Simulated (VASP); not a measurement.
# MgO2 (R-3m) in VASP: a series of runs

The runs below take MgO2 through single point, with r2SCAN.

Everything below comes from runs of VASP 6.6.1. Logs are shortened: lines on timing, memory, paths and dates and some standing lists are left out, and cuts for length are marked.

### 1 Starting point

It takes space group R-3m (No. 166, trigonal). Conventional cell: a = 3.210 Å, b = 3.210 Å, c = 10.482 Å, α = 90.00°, β = 90.00°, γ = 120.00°. Mg (site symmetry -3m) is surrounded by 6 O at 2.11 Å. Around O (site symmetry 3m) lie 1 O at 1.49 Å.

The cell comes from a database or a generator and needn't be the stable form of this composition.

### 2 Single point, r2SCAN

INCAR reads:

```
SYSTEM = MgO2
PREC = Normal
ENCUT = 520
EDIFF = 1E-6
ISMEAR = 0
SIGMA = 0.05
LREAL = .FALSE.
LASPH = .TRUE.
NELM = 100
ALGO = Normal
ISIF = 2
LWAVE = .FALSE.
LCHARG = .FALSE.
METAGGA = R2SCAN
LMIXTAU = .TRUE.
NBANDS = 14
ADDGRID = .FALSE.
```

KPOINTS reads:

```
Automatic mesh
0
G
  6 6 6
  0 0 0
```

POSCAR reads:

```
MgO2
1.0
    1.6047610160      0.9265092046      3.4939788749
   -1.6047610160      0.9265092046      3.4939788749
    0.0000000000     -1.8530184092      3.4939788749
Mg O
1 2
Direct
    0.0000000000      0.0000000000      0.0000000000
    0.5712140000      0.5712140000      0.5712140000
    0.4287860000      0.4287860000      0.4287860000
```

Potentials or basis: VASP PAW PBE potentials, release 64 (Mg, O).

Launch:

```console
$ cat potpaw_PBE.64/Mg/POTCAR potpaw_PBE.64/O/POTCAR > POTCAR
$ mpirun -np 1 vasp_std > vasp.out
```

OUTCAR:

```text
SYSTEM = MgO2
   PREC = Normal
   ENCUT = 520
   EDIFF = 1E-6
   ISMEAR = 0
   LREAL = .FALSE.
   LASPH = .TRUE.
   NELM = 100
   ISIF = 2
   METAGGA = R2SCAN

 Found     32 irreducible k-points:

 Following reciprocal coordinates:
            Coordinates               Weight
  0.000000  0.000000  0.000000      1.000000
  0.166667 -0.000000  0.000000      6.000000
  0.333333 -0.000000  0.000000      6.000000
  0.500000 -0.000000  0.000000      3.000000
  0.166667  0.166667  0.000000      6.000000
  0.333333  0.166667  0.000000     12.000000
   k-points           NKPTS =     32   k-points in BZ     NKDIM =     32   number of bands    NBANDS=     14
   number of dos      NEDOS =    301   number of ions     NIONS =      3
   total plane-waves  NPLWV =  13824
   dimension x,y,z NGX =    24 NGY =   24 NGZ =   24
   dimension x,y,z NGXF=    48 NGYF=   48 NGZF=   48
   ions per type =               1   2
   NGX,Y,Z   is equivalent  to a cutoff of  10.09, 10.09, 10.09 a.u.
   NGXF,Y,Z  is equivalent  to a cutoff of  20.18, 20.18, 20.18 a.u.
 SYSTEM =  MgO2
   PREC   = normal    normal or accurate (medium, high low for compatibility)
   ISTART =      0    job   : 0-new  1-cont  2-samecut
   ICHARG =      2    charge: 1-file 2-atom 10-const
   ISPIN  =      1    spin polarized calculation?
   LNONCOLLINEAR =      F non collinear calculations
   LSORBIT =      F    spin-orbit coupling
   LASPH  =      T    aspherical Exc in radial PAW
   ENCUT  =  520.0 eV  38.22 Ry    6.18 a.u.   7.35  7.35  7.35*2*pi/ulx,y,z
   NELM   =    100;   NELMIN=  2; NELMDL= -5     # of ELM steps
   EDIFF  = 0.1E-05   stopping-criterion for ELM
   LREAL  =      F    real-space projection
   EDIFFG = 0.1E-04   stopping-criterion for IOM
   NSW    =      0    number of steps for IOM
   IBRION =     -1    ionic relax: 0-MD 1-quasi-New 2-CG
   NFREE  =      0    steps in history (QN), initial steepest desc. (CG)
   ISIF   =      2    stress and relaxation
   ISYM   =      2    0-nonsym 1-usesym 2-fastsym
   POTIM  = 0.5000    time-step for ionic-motion
   TEBEG  =    0.0;   TEEND  =   0.0 temperature during run
   PSTRESS=    0.0 pullay stress
   NELECT =      14.0000    total number of electrons
   NUPDOWN=      -1.0000    fix difference up-down
   EMIN   =  10.00;   EMAX   =-10.00  energy-range for DOS
   EFERMI =   0.00;   METHOD = LEGACY
   ISMEAR =     0;   SIGMA  =   0.05  broadening in eV -4-tet -1-fermi 0-gaus
   EFERMI_NEDOS =   21; number of points for ismear=-14 and -15
   IALGO  =     38    algorithm
   IMIX   =      4    mixing-type and parameters
     AMIX     =   0.40;   BMIX     =  1.00
     AMIX_MAG =   1.60;   BMIX_MAG =  1.00
  volume/ion in A,a.u.               =      10.39        70.11
  Fermi-wavevector in a.u.,A,eV,Ry     =   1.253739  2.369222 21.386457  1.571860
  Thomas-Fermi vector in A             =   2.387577
   LORBIT       =      0    0 simple, 1 ext, 2 COOP (PROOUT), +10 PAW based schemes
   METAGGA = R2SCAN    functional components
   LHFCALC =     F    Hartree Fock is set to
   AEXX    =    0.0000 exact exchange contribution
   IVDW    =     0    specifies the selected vdW correction
   LEPSILON=     F    determine dielectric tensor
   LRPA    =     F    only Hartree local field effects (RPA)
 non-spin polarized calculation
 Gauss-broadening in eV      SIGMA  =   0.05
  energy-cutoff  :      520.00
  volume of cell :       31.17
 maximum number of plane-waves:       850
   NGX = 15   NGY = 15   NGZ = 15

 number of electron      14.0000006 magnetization

 Free energy of the ion-electron system (eV)
  ---------------------------------------------------
  ext. energy  EPLUGINS =         0.00000000
  ---------------------------------------------------
  free energy    TOTEN  =       -21.55004660 eV

  energy without entropy =      -21.55004660  energy(sigma->0) =      -21.55004660

 E-fermi :   2.4319     XC(G=0): -10.7487

 val. band max:        2.2257450775   @ k =   0.5000   0.5000   0.5000
 cond. band min:       5.1435074970   @ k =   0.5000   0.5000   0.5000
 fundamental gap:      2.9177624196
 Fermi energy:         2.4318525302

 k-point     1 :       0.0000    0.0000    0.0000
  band No.  band energies     occupation
      1     -20.0384      2.00000
      2     -13.2056      2.00000
      3      -5.3112      2.00000
      4      -1.1904      2.00000
      5      -1.1904      2.00000
      6       1.4041      2.00000
      7       1.4041      2.00000
      8       7.5181      0.00000
      9       7.8087      0.00000
     10      15.3512      0.00000
     11      17.4264      0.00000
     12      18.0410      0.00000
     13      18.0410      0.00000
     14      19.9601      0.00000

 k-point     2 :       0.1667   -0.0000    0.0000
  band No.  band energies     occupation
      1     -19.9220      2.00000
      2     -13.2766      2.00000
      3      -5.1270      2.00000
      4      -1.8795      2.00000
      5      -1.2776      2.00000
      6       1.2508      2.00000
      7       1.2890      2.00000
      8       7.6179      0.00000
      9       8.6560      0.00000
     10      15.4813      0.00000
     11      16.0275      0.00000
     12      17.7895      0.00000
     13      18.8180      0.00000
     14      18.9001      0.00000
[... 37 lines left out ...]
      1     -19.8877      2.00000
      2     -13.4103      2.00000
      3      -4.9211      2.00000
      4      -1.7385      2.00000
      5      -1.4956      2.00000
      6       1.0388      2.00000
      7       1.6182      2.00000
      8       7.2422      0.00000
      9       8.9707      0.00000
     10      14.7126      0.00000
     11      15.9092      0.00000
     12      18.3934      0.00000
     13      18.5624      0.00000
     14      19.0999      0.00000

 k-point     6 :       0.3333    0.1667    0.0000
  band No.  band energies     occupation
      1     -19.6893      2.00000
      2     -13.5687      2.00000
      3      -4.5118      2.00000
      4      -2.6808      2.00000
      5      -1.6660      2.00000
      6       0.7661      2.00000
      7       1.5980      2.00000
      8       7.0789      0.00000
      9      10.4288      0.00000
     10      14.1965      0.00000
     11      15.0226      0.00000
     12      17.9189      0.00000
     13      18.9623      0.00000
     14      19.9754      0.00000

 [... further k-points ...]

------------------------ aborting loop because EDIFF is reached ----------------------------------------

  FORCE on cell =-STRESS in cart. coord.  units (eV):
  Direction    XX          YY          ZZ          XY          YZ          ZX
  --------------------------------------------------------------------------------------
  -------------------------------------------------------------------------------------
  Total       -1.1600728     -1.1600728     -1.0636825      0.0000000      0.0000000      0.0000000
  in kB      -59.6299154    -59.6299154    -54.6752754      0.0000000      0.0000000      0.0000000
  external PRESSURE =     -57.9783687 kB  Pullay stress =       0.0000000 kB

 VOLUME and BASIS-vectors are now :
 -----------------------------------------------------------------------------
  energy-cutoff  :      520.00
  volume of cell :       31.17
      direct lattice vectors                 reciprocal lattice vectors
     1.604761016  0.926509205  3.493978875     0.311572873  0.179886682  0.095402218
    -1.604761016  0.926509205  3.493978875    -0.311572873  0.179886682  0.095402218
     0.000000000 -1.853018409  3.493978875     0.000000000 -0.359773364  0.095402218

 POSITION                                       TOTAL-FORCE (eV/Angst)
 -----------------------------------------------------------------------------------
      0.00000      0.00000      0.00000         0.000000     -0.000000     -0.000000
      0.00000      0.00000      5.98743         0.000000      0.000000      0.048656
      0.00000      0.00000      4.49451         0.000000      0.000000     -0.048656
 -----------------------------------------------------------------------------------
    total drift:                                0.000000     -0.000000      0.000000

  FREE ENERGIE OF THE ION-ELECTRON SYSTEM (eV)
  ---------------------------------------------------
  free  energy   TOTEN  =       -21.5500466029 eV

  energy  without entropy=      -21.5500466029  energy(sigma->0) =      -21.55004660
```

stdout:

```text
POSCAR found type information on POSCAR MgO
 POSCAR found :  2 types and       3 ions
 scaLAPACK will be used
 -----------------------------------------------------------------------------
|                                                                             |
|                                                                             |
|     You enforced a specific xc type in the INCAR file but a different       |
|     I HOPE YOU KNOW WHAT YOU ARE DOING!                                     |
|                                                                             |
 -----------------------------------------------------------------------------

 LDA part: xc-table for (None), standard interpolation
 POSCAR, INCAR and KPOINTS ok, starting setup
 FFT: planning ... GRIDC
 FFT: planning ... GRID_SOFT
 FFT: planning ... GRID
 WAVECAR not read
 entering main loop
```

It took 18 s on 1 thread of Intel Xeon 6975P-C (Granite Rapids), shared host; peak memory 0.15 GiB.

The run converged, but some of its settings lie outside the range that counts as converged, so its numbers aren't taken as properties of the crystal.

Results:

| Item | Value |
| --- | --- |
| Free energy | -21.5500 eV |
| Pressure | -5.8 GPa |
| Largest force | 0.049 eV/Å |
| Band gap on the k mesh | 2.92 eV, direct |

Caveat: the PAW data sets were made with another functional, which shifts forces and pressure a little.

### 3 Single point, r2SCAN

INCAR is that of step 2.

KPOINTS is that of step 2.

POSCAR reads:

```
MgO2
1.0
    1.6047610160      0.9265092046      3.4939788749
   -1.6047610160      0.9265092046      3.4939788749
    0.0000000000     -1.8530184092      3.4939788749
Mg O
1 2
Direct
   -0.0073000000      0.0008120000      0.0133860000
    0.5677670000      0.5546040000      0.5878110000
    0.4081100000      0.4159990000      0.4336070000
```

Potentials or basis: VASP PAW PBE potentials, release 64 (Mg, O).

Launch:

```console
$ cat potpaw_PBE.64/Mg/POTCAR potpaw_PBE.64/O/POTCAR > POTCAR
$ mpirun -np 1 vasp_std > vasp.out
```

Wall time 48 s (1 thread of Intel Xeon 6975P-C (Granite Rapids), shared host); peak memory 0.17 GiB.

The run converged, but some of its settings lie outside the range that counts as converged, so its numbers aren't taken as properties of the crystal.

What came out:

```yaml
Free_energy: -21.4434 eV
Pressure: -6.8 GPa
Largest_force: 2.035 eV/Å
Band_gap_on_the_k_mesh: 2.22 eV, direct
```

Caveat: the PAW data sets were made with another functional, which shifts forces and pressure a little.

### 4 Single point, r2SCAN

Changes to INCAR since step 3:

```diff
@@ -1,3 +1,3 @@
 SYSTEM = MgO2
-PREC = Normal
+PREC = Accurate
 ENCUT = 520
@@ -6,3 +6,3 @@
 SIGMA = 0.05
-LREAL = .FALSE.
+LREAL = Auto
 LASPH = .TRUE.
```

KPOINTS is that of step 3.

POSCAR reads:

```
MgO2
1.0
    1.6047610160      0.9265092046      3.4939788749
   -1.6047610160      0.9265092046      3.4939788749
    0.0000000000     -1.8530184092      3.4939788749
Mg O
1 2
Direct
    0.0000000000      0.0000000000      0.0000000000
    0.5712140000      0.5712140000      0.5712140000
    0.4287860000      0.4287860000      0.4287860000
```

Launch:

```console
$ cat potpaw_PBE.64/Mg/POTCAR potpaw_PBE.64/O/POTCAR > POTCAR
$ mpirun -np 1 vasp_std > vasp.out
```

It took 54 s on 1 thread of Intel Xeon 6975P-C (Granite Rapids), shared host; peak memory 0.17 GiB.

These settings aren't checked as converged: the numbers below hold their error.

What came out:

```
Free energy            : -21.5511 eV
Pressure               : -5.8 GPa
Largest force          : 0.048 eV/Å
Band gap on the k mesh : 2.92 eV, direct
```

Caveat: the PAW data sets were made with another functional, which shifts forces and pressure a little.

### 5 For comparison

An earlier run on the cell as given: functional PBEsol; potentials or basis VASP PAW PBE potentials, release 64 (Mg, O); cutoff 520 eV; k mesh 10 × 10 × 10; occupations fermi-dirac, width 0.05 eV; no spin polarisation.

* Pressure: -5.0 GPa
* Largest force: 0.122 eV/Å
* Band gap on the k mesh: 2.21 eV, direct
